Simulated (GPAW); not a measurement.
# SiO2 (P6_422) in GPAW: single point with PBE

Aim: the single point of SiO2 with PBE.

Program: GPAW 26.7.0. These are calculated values, not measurements. Logs are shortened: lines on timing, memory, paths and dates and some standing lists are left out, and cuts for length are marked. The log counts tension as positive stress, the text compression.

**1. The crystal as given**

Symmetry: P6_422, No. 181, hexagonal system. The conventional cell has a = 5.061 Å, b = 5.061 Å, c = 5.541 Å, α = 90.00°, β = 90.00°, γ = 120.00°. Si (site symmetry 222) has 4 O at 1.61 Å as nearest neighbours. O (site symmetry 2) is surrounded by 2 Si at 1.61 Å.

The cell comes from a database or a generator and needn't be the stable form of this composition.

**2. Single point, PBE**

run.py

```python
from ase.dft.bandgap import bandgap
from ase.io import read, write
from ase.units import GPa
from gpaw import GPAW, PW

atoms = read('SiO2.xyz')

calc = GPAW(mode=PW(550),
            xc='PBE',
            kpts={'size': (5, 5, 4), 'gamma': True},
            occupations={'name': 'fermi-dirac', 'width': 0.05},
            nbands=43,
            maxiter=120,
            txt='gpaw.txt')
atoms.calc = calc
energy = atoms.get_potential_energy()
forces = atoms.get_forces()
stress = atoms.get_stress()
calc.write('gs.gpw')
write('result.traj', atoms)
print(f'Energy: {energy:.6f} eV')
print('Forces (eV/A):')
print(forces.round(4))
print('Stress (GPa):', (stress / GPa).round(3))
print('Fermi level:', round(calc.get_fermi_level(), 4), 'eV')
print(f'Gap: {bandgap(calc)[0]:.4f} eV, direct: {bandgap(calc, direct=True)[0]:.4f} eV')
```

SiO2.xyz

```xyz
9
Lattice="5.0605222284 0.0000000000 0.0000000000 -2.5302611142 4.3825408062 0.0000000000 0.0000000000 0.0000000000 5.5413533100" Properties=species:S:1:pos:R:3 pbc="T T T"
Si     2.5302611142      0.0000000000      0.0000000000
Si     1.2651305571      2.1912704031      3.6942355402
Si    -1.2651305571      2.1912704031      1.8471177698
O     -0.9467829464      3.4683192598      0.9235588852
O      0.0000000000      1.8284430928      2.7706766550
O      1.5834781678      0.9142215464      4.6177944248
O      3.4770440606      0.9142215464      0.9235588852
O      2.5302611142      2.5540977134      2.7706766550
O      0.9467829464      3.4683192598      4.6177944248
```

Potentials or basis: GPAW PAW data sets (gpaw-data 1.2.1), pw.

Started as:

```
$ OMP_NUM_THREADS=1 python run.py
```

gpaw.txt:

```text
__  _  _
 | _ |_)|_||  |
 |__||  | ||/\| - 26.7.0

Input parameters:
  mode=PW(ecut=550.0),
  kpts=MonkhorstPack(size=(5, 5, 4), gamma=True),
  maxiter=120,
  nbands=43,
  occupations=Occupations(name='fermi-dirac', width=0.05),
  xc=XC(name='PBE')

Diagonalizing LCAO Hamiltonian
Converting LCAO to pw mode

               O

               Oi
           O      O
         Si
          O
                   O

                Si

Atoms  # Å, Bohr magnetons
|   | symbol |         x |        y |        z |    initial magnetic moments |
|---|--------|-----------|----------|----------|-----------------------------|
| 0 |     Si |  2.530261 | 0.000000 | 0.000000 | ( 0.0000,  0.0000,  0.0000) |
| 1 |     Si |  1.265131 | 2.191270 | 3.694236 | ( 0.0000,  0.0000,  0.0000) |
| 2 |     Si | -1.265131 | 2.191270 | 1.847118 | ( 0.0000,  0.0000,  0.0000) |
| 3 |      O | -0.946783 | 3.468319 | 0.923559 | ( 0.0000,  0.0000,  0.0000) |
| 4 |      O |  0.000000 | 1.828443 | 2.770677 | ( 0.0000,  0.0000,  0.0000) |
| 5 |      O |  1.583478 | 0.914222 | 4.617794 | ( 0.0000,  0.0000,  0.0000) |
| 6 |      O |  3.477044 | 0.914222 | 0.923559 | ( 0.0000,  0.0000,  0.0000) |
| 7 |      O |  2.530261 | 2.554098 | 2.770677 | ( 0.0000,  0.0000,  0.0000) |
| 8 |      O |  0.946783 | 3.468319 | 4.617794 | ( 0.0000,  0.0000,  0.0000) |

Unit cell  # Å
| periodic |         x |        y |        z |  lengths |     angles |
|----------|-----------|----------|----------|----------|------------|
|      yes |  5.060522 | 0.000000 | 0.000000 | 5.060522 |  90.000000 |
|      yes | -2.530261 | 4.382541 | 0.000000 | 5.060522 |  90.000000 |
|      yes |  0.000000 | 0.000000 | 5.541353 | 5.541353 | 120.000000 |

Number of symmetries: 4
Symmetry operations  # r_c * U_cc + t_c -> r_c
|   | kind |            matrix            |
|---|------|------------------------------|
| 0 |  E   |  1, 0, 0,  0, 1, 0,  0, 0, 1 |
| 1 |  C2  |  1, 0, 0, -1,-1, 0,  0, 0,-1 |
| 2 |  C2  | -1, 0, 0,  1, 1, 0,  0, 0,-1 |
| 3 |  C2  | -1, 0, 0,  0,-1, 0,  0, 0, 1 |

BZ-sampling:
  Number of BZ points: 100
  Number of IBZ points: 27

  Monkhorst-Pack size: [5, 5, 4]
  Monkhorst-Pack shift: [0.0, 0.0, 0.125]

K-points  # in reciprocal-cell coordinates
|     |                                coordinates |     weight |
|-----|--------------------------------------------|------------|
|   0 | (  0.00000000,   0.00000000,   0.00000000) | 0.01000000 |
|   1 | (  0.00000000,   0.00000000,   0.25000000) | 0.02000000 |
|   2 | (  0.00000000,   0.00000000,   0.50000000) | 0.01000000 |
|   3 | (  0.00000000,   0.20000000,   0.00000000) | 0.02000000 |
|   4 | (  0.00000000,   0.20000000,   0.25000000) | 0.04000000 |
|   5 | (  0.00000000,   0.20000000,   0.50000000) | 0.02000000 |
|   6 | (  0.00000000,   0.40000000,   0.00000000) | 0.02000000 |
|   7 | (  0.00000000,   0.40000000,   0.25000000) | 0.04000000 |
|   8 | (  0.00000000,   0.40000000,   0.50000000) | 0.02000000 |
|   9 | (  0.20000000,   0.00000000,   0.00000000) | 0.04000000 |
| ... |                                            |            |
|  26 | (  0.40000000,   0.40000000,   0.50000000) | 0.04000000 |

Plane wave coefficients: 3633
Cutoff: 550.0 eV

Spin-components: 1 (collinear spins)
Bands:           43
Projectors:      45
Spin-degeneracy: 2
Datatype:        complex128

Parallelization:
  kpt:    1
  domain: 1
  band:   1

Density:
  Valence electrons: 48.0
  Components: 1
  Grid points: [28 28 30]
  Charge: 0.0  # |e|

Potential:
  Grid points: [28 28 30]

species:
  Si:
    name:    Silicon
    Z:       14.0
    valence: 4
    core:    10
    charge:  0.0  # [|e|]
    compensation charges:
      type: gauss
      rc: 0.33  # [Å]
      lmax: 2
    cutoffs:
      filter: 1.86  # [Å]
      core: 2.06  # [Å]
    projectors
    | kind |    occ | energy [eV] | rcut [Å] |
    |------|--------|-------------|----------|
    |   3s |  2.000 |     -10.812 |    1.058 |
    |   3p |  2.000 |      -4.081 |    1.058 |
    |    s |        |      16.399 |    1.058 |
    |    p |        |      23.130 |    1.058 |
    |    d |        |       0.000 |    1.058 |

    Using partial waves for Si as LCAO basis

  O:
    name:    Oxygen
    Z:       8.0
    valence: 6
    core:    2
    charge:  0.0  # [|e|]
    compensation charges:
      type: gauss
      rc: 0.21  # [Å]
      lmax: 2
    cutoffs:
      filter: 1.17  # [Å]
      core: 0.83  # [Å]
    projectors
    | kind |    occ | energy [eV] | rcut [Å] |
    |------|--------|-------------|----------|
    |   2s |  2.000 |     -23.961 |    0.688 |
    |   2p |  4.000 |      -9.029 |    0.598 |
    |    s |        |       3.251 |    0.688 |
    |    p |        |      18.182 |    0.598 |
    |    d |        |       0.000 |    0.619 |

    Using partial waves for O as LCAO basis

Reference energy: -35904.146557  # eV

eigensolver:
  PPCG
  Converge bands: occupied
  niter=2

density mixing:
  MSR1-Mixer
  Pratt-step length: 0.05
  Maximum mixing coefficient: 0.75
  Old densities: 10
  SVD Regularization: 0.005
  Good broyden scale: 1.0
  Trust region scale: 1.0
  Backstep threshold: 4.0
  History deletion threshold: 6.0
  Fourier metric: weight=20.0, sigma=0.015

occupation numbers:
  Fermi-Dirac:
    width: 0.0500  # eV

poisson solver:
  ecut: 4400.0  # eV

xc functional:
  name: PBE with 2 nearest neighbor stencil

convergence criteria:
- Maximum [total energy] change in last 3 cyles: 0.0005 eV / valence electron
- Maximum integral of absolute [dens]ity change: 0.0001 electrons / valence electron
- Maximum integral of absolute [eigenst]ate change: 4e-08 eV^2 / valence electron
maximum number of iterations: 120

SCF iterations
|iter     | |      energy | eigst |  dens |
|---------|-|-------------|-------|-------|
|iter:   1| |  -78.473280 | +0.45 |       |
|iter:   2| |  -76.633265 | -1.50 | -0.69 |
|iter:   3| |  -70.194931 | -0.84 | -0.73 |
|iter:   4| |  -70.306500 | -2.76 | -1.37 |
|iter:   5| |  -70.353685 | -3.36 | -1.68 |
|iter:   6| |  -70.354129 | -4.98 | -2.78 |
|iter:   7| |  -70.354173c| -6.28 | -3.27 |
|iter:   8| |  -70.354174c| -7.09 | -3.92 |
|iter:   9| |  -70.354174c| -8.05c| -4.34c|

Converged in 9 steps
Energy contributions relative to reference atoms: (reference = -35904.146557)

Energy contributions:
  Kinetic:          82.681168
  Coulomb:         -74.212867
  Zero:              0.439903
  External:          0.000000
  Xc:              -79.262378
  Entropy:          -0.000000
  Spinorbit:         0.000000
  ----------------------------
  Free energy:     -70.354174
  Extrapolated:    -70.354174

dipole moment: (-5.387047, -9.330783, -11.797988)  # |e|*Ang

Fermi level: 1.905
Eigenvalues  # (at kpt = [0.000, 0.000, 0.000])
| band index |      eig [eV] | occ [0-2] |
|------------|---------------|-----------|
|          0 |       -18.627 |     2.000 |
|        ... |               |           |
|         16 |        -0.928 |     2.000 |
|         17 |        -0.919 |     2.000 |
|         18 |        -0.918 |     2.000 |
|         19 |        -0.193 |     2.000 |
|         20 |        -0.193 |     2.000 |
|         21 |         0.342 |     2.000 |
|         22 |         0.342 |     2.000 |
|         23 |         0.619 |     2.000 |
|         24 |         6.540 |     0.000 |
|         25 |         9.782 |     0.000 |
|         26 |         9.782 |     0.000 |
|         27 |        10.021 |     0.000 |
|         28 |        10.021 |     0.000 |
|         29 |        10.944 |     0.000 |
|         30 |        11.918 |     0.000 |
|         31 |        12.963 |     0.000 |
|        ... |               |           |
|         42 |        16.553 |     0.000 |

Gap: 5.737 eV
Transition (v -> c):
  (s=0, k=2, n=23, [0.00, 0.00, 0.50]) -> (s=0, k=0, n=24, [0.00, 0.00, 0.00])
Direct/indirect transitions are different
Direct gap: 5.921 eV
Transition at: (s=0, k=0, n=23, [0.00, 0.00, 0.00])

Forces  # eV/Ang
|        x |        y |        z |
|----------|----------|----------|
|  0.00000 |  0.00000 |  0.00000 |  # Si   0
|  0.00000 | -0.00000 | -0.00025 |  # Si   1
|  0.00000 |  0.00000 |  0.00025 |  # Si   2
| -0.38088 |  0.21873 |  0.00056 |  # O    3
| -0.00000 | -0.43989 |  0.00000 |  # O    4
| -0.38088 | -0.21873 | -0.00056 |  # O    5
|  0.38088 | -0.21873 |  0.00056 |  # O    6
|  0.00000 |  0.43989 |  0.00000 |  # O    7
|  0.38088 |  0.21873 | -0.00056 |  # O    8

Stress tensor  # eV/Ang^3
|        x |        y |        z |
|----------|----------|----------|
| 0.004312 | 0.000000 | 0.000000 |
| 0.000000 | 0.004481 | 0.000000 |
| 0.000000 | 0.000000 | 0.004656 |

# Writing to gs.gpw (mode='')
```

Run time: 84 s. Hardware: 1 thread of Arm Neoverse V1, shared host; peak memory 0.26 GiB.

The run converged, but some of its settings lie outside the range that counts as converged, so its numbers aren't taken as properties of the crystal.

What came out:

```yaml
Free_energy: -70.3542 eV
Pressure: -0.7 GPa
Largest_force: 0.440 eV/Å
Band_gap_on_the_k_mesh: 5.74 eV, indirect (least direct gap 5.92 eV)
```

Caveat: the cutoff is short for stress and forces, so pressures can be off by a GPa or more; an odd mesh through Γ misses points on the zone boundary, where band edges often lie.
